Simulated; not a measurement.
A surface is cut from this relaxed crystal of AlBW:

```cif
data_structure
_symmetry_space_group_name_H-M 'Cmcm'
_symmetry_Int_Tables_number 63
_cell_length_a 3.2002
_cell_length_b 13.9160
_cell_length_c 3.1073
_cell_angle_alpha 90.000
_cell_angle_beta 90.000
_cell_angle_gamma 90.000
_cell_volume 138.38
loop_
_atom_site_label
_atom_site_type_symbol
_atom_site_symmetry_multiplicity
_atom_site_Wyckoff_symbol
_atom_site_fract_x
_atom_site_fract_y
_atom_site_fract_z
_atom_site_occupancy
Al1 Al 4 c 0.00000 0.30007 0.75000 1
B1 B 4 c 0.00000 0.46555 0.75000 1
W1 W 4 c 0.50000 0.40977 0.25000 1
```

Miller indices refer to the conventional cell of Cmcm (No. 63), a = 3.200 Å, b = 13.916 Å, c = 3.107 Å, α = 90.00°, β = 90.00°, γ = 90.00°.

Level of theory: DFT r2SCAN, scalar-relativistic, plane waves, PAW. Cutoff 500 eV, Gaussian smearing of 0.10 eV, no spin polarisation. A dipole correction acts along the normal.

A relaxed slab with low-index faces, about a nanometre thick, has these properties:

```json
{
  "Surface energy (mean of both faces)": "2.13 J/m²",
  "Work function": "3.31 eV"
}
```

Task: Which low-index plane was cut, and which atoms end it?

Result: The (010) plane, with Al in the top plane and Al in the bottom one as cut, before relaxation. The planes from bottom to top: Al, W, B, B, W, Al, Al, W, B, B, W, Al.

Spin-orbit coupling is left out, which matters for the bands of heavy elements.

Wall-clock times, where recorded: r2SCAN single point (2 runs, 6 to 12 atoms), 30 s to 1.7 min each on one thread (processor not recorded); r2SCAN relaxation (12 atoms), 7.8 min on one thread (processor not recorded); r2SCAN cell relaxation (6 atoms), 11 min on one thread of Arm Neoverse N1. Each time covers all that its run computed. Some hosts were shared, so the times are rough. The program was a development build.
